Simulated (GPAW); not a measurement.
A run of GPAW 26.7.0 is set up as follows.

The input run.py:

```python
from ase.filters import FrechetCellFilter
from ase.io import read, write
from ase.optimize import BFGS
from ase.units import GPa
from gpaw import GPAW, PW, setup_paths

setup_paths.insert(0, '.')

atoms = read('POSCAR')

calc = GPAW(mode=PW(600),
            xc='PBEsol',
            kpts={'size': (9, 9, 8), 'gamma': True},
            occupations={'name': 'fermi-dirac', 'width': 0.05},
            nbands=19,
            convergence={'density': 1e-05, 'forces': 0.0001},
            maxiter=150,
            txt='gpaw.txt')
atoms.calc = calc
opt = BFGS(FrechetCellFilter(atoms, scalar_pressure=2 * GPa), trajectory='relax.traj', logfile='-')
done = opt.run(fmax=0.02, steps=60)
calc.write('gs.gpw')
write('result.traj', atoms)
print('Converged:', done)
print('Cell:', atoms.cell.cellpar().round(4))
print('Volume:', round(atoms.get_volume(), 4))
print(atoms.get_scaled_positions().round(5))
```

File POSCAR:

```
TiS
1.0
    3.2671707815      0.0000000000      0.0000000000
   -1.6335853908      2.8294528953      0.0000000000
    0.0000000000      0.0000000000      3.2170621100
Ti S
1 1
Direct
    0.6666666667      0.3333333333      0.0000000000
    0.0000000000      0.0000000000      0.5000000000
```

Potentials or basis: PAW data sets generated in the run's folder for this functional, pw.

Run with:

```bash
$ gpaw-setup -f PBEsol S Ti
$ OMP_NUM_THREADS=1 python run.py
```

(1) Predict the space group after relaxing (to 0.05 Å).

(2) Predict the relaxed volume.

(3) What does it give for the band gap on the k mesh?

(4) What does it give for the relaxed cell?

Results:

(1) P-6m2 (No. 187).

(2) 14.16 Å³/atom.

(3) none (metal or under the smearing width).

(4) a = 3.209 Å, b = 3.209 Å, c = 3.176 Å, α = 90.00°, β = 90.00°, γ = 120.00°.

Caveat: the real-space grid changes only in steps as the cell moves.

Cost: the PBEsol cell relaxation behind this (2 atoms in its input) took 2 min of wall time on one thread of Arm Neoverse V1. The host was shared, so the time is rough.
